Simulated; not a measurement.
AgO: strain and displacement

```xyz
2
Lattice="0.0000 2.4080 2.4080 2.4080 0.0000 2.4080 2.4080 2.4080 0.0000" Properties=species:S:1:pos:R:3 pbc="T T T"
Ag    0.0000    0.0000    0.0000
O     3.6120    3.6120    3.6120
```

Atom numbers follow the list: Ag1, O2.

The geometry is COD entry 7109246, unchecked; take it as a test cell.

Computed with DFT, PBE, PAW with the program's default frozen-core files, scalar-relativistic.

Sampling and basis: a Γ-centred 9×9×9 k mesh, Fermi–Dirac smearing of 0.02 eV, cutoff 420 eV, no spin polarisation.

The unchanged cell is at 17.88 GPa.

In a metal, stresses and small energies carry noise from the k mesh.

x, y and z are the Cartesian axes of the cell as listed; fractional coordinates follow a strain, and an engineering shear is twice the off-diagonal strain component.

Task: One change gave: energy change +9.5 meV/atom; stress change (xx, yy, zz, yz, xz, xy) 0.43, 0.43, 0.43, -2.01, -2.01, -2.01 GPa, compression positive; change of the force on Ag1 (-0.234, -0.234, -0.234) eV/Å. Which change was it?
A. atom 2 (O) moved by (0.0000, 0.0000, 0.1200) Å
B. equal xy, yz and zx engineering shear strains of +3 %
C. z strained by -2 % at fixed volume

Result: B. For z strained by -2 % at fixed volume: energy change -0.7 meV/atom; stress change (xx, yy, zz, yz, xz, xy) 0.19, 0.19, -0.62, 0.00, 0.00, 0.00 GPa, compression positive. For atom 2 (O) moved by (0.0000, 0.0000, 0.1200) Å: energy change +17.8 meV/atom; stress change (xx, yy, zz, yz, xz, xy) 1.18, 1.18, 0.45, 0.00, 0.00, 6.62 GPa, compression positive; change of the force on O2 (0.000, 0.000, -0.588) eV/Å.

Task: What force constant does this one finite step give for O2 along its displacement (all its periodic images move with it)?

Result: k = −ΔF·u/|u|² = 4.90 eV/Å², so the force pulls the atom back.

Run times: 4 timed runs behind this (inputs of 2 atoms) took 3.4 to 18 s of wall time each, on one thread (processor not recorded). The program was a development build.
